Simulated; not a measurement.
The system is HCl.

```
CELL_PARAMETERS angstrom
0.00000 2.67500 2.85500
2.51500 0.00000 2.85500
2.51500 2.67500 0.00000
ATOMIC_POSITIONS crystal
Cl 0.50000 0.50000 0.50000
H 0.00000 0.00000 0.00000
```

Base run:

| Property | Result |
| --- | --- |
| Program | unnamed code |
| Functional | HSE06 form with a typed share of exact exchange |
| Potentials or basis | built-in PAW |
| Cutoff | 420 eV (not typed: the program's choice for these potentials) |
| k mesh | 5 × 5 × 5 |
| Occupations | fermi-dirac, width 0.05 eV |
| Spin | no spin polarisation |

Its results: band gap on the k mesh 0.15 eV, direct; pressure -9.9 GPa.

Q: After a change of settings the same cell gave: band gap on the k mesh 0.42 eV, direct; pressure -10.5 GPa. Which change was it?
A. screening (1/å) from 0.6 to 0.15
B. screening (1/å) from 0.6 to 0.1
C. screening (1/å) from 0.6 to 0.3
D. screening (1/å) from 0.6 to 0.2

A: C.

Caveats: odd divisions of the mesh miss points on the zone boundary, where band edges often lie, so the gap on the mesh can be too wide; the PAW data sets come from PBE, with cores solved anew for the run's functional, which leaves a small shift of forces and pressure; the thresholds are loose for stress.

Time and hardware: 6 timed runs behind this (inputs of 2 atoms) took 20 to 21 s of wall time each (median 21 s), on 2 threads of Intel Xeon Platinum 8259CL (Skylake/Cascade Lake). Launch command: `dft run input.yaml --threads 2 --pin off --max-ram 5632MiB --backend cpu --events-out ev --progress --plain --runs-dir out`. The hosts were shared with other jobs. The program was a development build.
